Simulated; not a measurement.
## TiSb₂

Level of theory: DFT, PBE, scalar-relativistic, no spin polarisation; plane waves to 420 eV with PAW datasets, Γ-centred 6×6×6 mesh, 0.05 eV Gaussian smearing. The datasets are the program's generated set soft_2.

```
Ti Sb
1.0
    -3.37010    3.37010    2.88917
     3.37010   -3.37010    2.88917
     3.37010    3.37010   -2.88917
Ti Sb
2 4
Direct
  0.25000 0.25000 0.00000
  0.75000 0.75000 0.00000
  0.65255 0.15255 0.80511
  0.15255 0.34745 0.50000
  0.34745 0.84745 0.19489
  0.84745 0.65255 0.50000
```

The chain of runs began from a measured cell (COD), expanded in volume.

The cell is relaxed to zero pressure at this level.

Path: Γ–X–M–Γ–Z | Z0–M | X–P–N–Γ, with Γ = (0.000, 0.000, 0.000), X = (0.000, 0.000, 0.500), M = (-0.500, 0.500, 0.500), Z = (0.434, 0.434, -0.434), Z0 = (-0.434, 0.566, 0.434), P = (0.250, 0.250, 0.250), N = (0.000, 0.500, 0.000) in reciprocal vectors of the calculation's cell.

Problem. Is it a metal or an insulator, and if it has a gap, where are the band edges on this path?

Solution. A metal: bands cross the Fermi level.

Bands as a text map, energy in eV from the Fermi level (dashes), each leg drawn with the same width:
```
  5.57 |* *      *********** ***   *********** *  **       ****** **
  5.14 |**********       ******               *    *****  *      ***
  4.71 | **********                           *****     **        * 
  4.29 |*   * *    **   ** ********            *                ** *
  3.86 |****** ****  *** ***** *** **************      ****  *******
  3.43 |***  ************** ***  **********************    ****  ***
  3.00 |  ****** ***** * *  *     *           *******   **********  
  2.57 |*  ********  ** **** *  *   ************ *******       **  *
  2.14 | ****** ********** ** **** *      ****    ***************** 
  1.71 |************** ********* ** ********  ********** ***********
  1.29 |********** **   ************          *  **     ***    *****
  0.86 |******** **  ****************************          *********
  0.43 |***   ***********   *** *******************     ********  **
  0.00 |-----------**--*---------***---------------*****------------
 -0.43 |       **********        * **************** *      ****     
 -0.86 |***  ***** **************** ************     ******  *******
 -1.29 |   **     **    **     **  ******       *** ***********     
 -1.71 |*****  ******    ** ****         ***  **   **       * ******
 -2.14 |  ***** **  ********   * **         **  ****    ****  ****  
 -2.57 |********** *  *  ******  *       ***************     ** ****
 -3.00 |***  **** ******* *******   ***************** ******** *****
 -3.43 |** ** ****   * * **  ***  **          ***  ***        *   **
 -3.86 |******** *  *   **  **  ****          **  *****        *****
 -4.29 | *****  ****       ** ****              ***    *          * 
 -4.71 |** * ****         ** **   **          **        **      ****
 -5.14 |         * *    ***    ****                       *******   
 -5.57 |          *******          ***********                      
 -6.00 |            ****                ******                      
        Γ      X      M      Γ      ZZ       MX      P      N      Γ
```

Cost: 18 s on 4 threads of Intel(R) Xeon(R) 6975P-C (Granite Rapids) (shared host), peak memory 0.9 GiB.

Scalar-relativistic only: spin–orbit splittings of the heavy atoms' levels are missing.
